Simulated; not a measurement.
# NbRu: course of a relaxation

These are results of an electronic-structure code, DFT PBE, scalar-relativistic, plane waves, PAW, not measurements. (420 eV cutoff, 14×14×12 k-mesh, Gaussian smearing of 0.10 eV, no spin polarisation)

What was changed: relaxed at -3 GPa.

Input:

```yaml
crystal:
  lattice:
    - [3.087946575, 0.0, 0.0]
    - [0.0, 3.087946575, 0.0]
    - [0.0, 0.0, 3.4488944501]
  atoms:
    - { symbol: Nb, position: [0.0, 0.0, 0.0] }
    - { symbol: Ru, position: [0.5, 0.5, 0.5] }
basis:
  ecutwfc: 420
kpoints:
  mp_grid: { grid: [14, 14, 12] }
hamiltonian:
  xc: pbe
scf:
  occupations: { method: gaussian, width: 0.1 }
output:
  forces: true
  stress: true
  eigenvalues: true
relax:
  adjacent_minimum: "off"
  f_tol: 0.008
  max_steps: 50
  cell: { stress_tol: 0.08, p_target: -3.0 }
```

F is the free energy. Steps run on the plane waves of an earlier cell, but the last one, and at times one on the way, on a freshly chosen basis, so a repeated geometry can differ a little in energy. The relaxation lowers the enthalpy F + PV at the target pressure, so F itself can rise.

At step 2 F + PV rises: a step can overshoot before the optimiser corrects it.

Steps:

| step | F − F(1) (eV) | largest force component (eV/Å) | V (Å³/atom) | P (GPa) |
| --- | --- | --- | --- | --- |
| 1 | 0.0000 | 0.000 | 16.443 | -6.24 |
| 2 | -0.0093 | 0.000 | 15.671 | 4.87 |
| 3 | -0.0139 | 0.000 | 16.210 | -3.18 |
| 4 | -0.0144 | 0.000 | 16.197 | -3.00 |
| 5 | -0.0143 | 0.000 | 16.197 | -2.99 |

Relaxed structure:

```xyz
2
Lattice="3.0717 0.0000 0.0000 0.0000 3.0717 0.0000 0.0000 0.0000 3.4332" Properties=species:S:1:pos:R:3 pbc="T T T"
Nb    0.0000    0.0000    0.0000
Ru    1.5358    1.5358    1.7166
```

The structure is tetragonal, space group P4/mmm (No. 123). The conventional cell has a = 3.072 Å, b = 3.072 Å, c = 3.433 Å, α = 90.00°, β = 90.00°, γ = 90.00°. Around Nb (site symmetry 4/mmm) lie 8 Ru at 2.77 Å and 4 Nb at 3.07 Å. Around Ru (site symmetry 4/mmm) lie 8 Nb at 2.77 Å and 4 Ru at 3.07 Å.

The run converged. The run took roughly 40 core-seconds.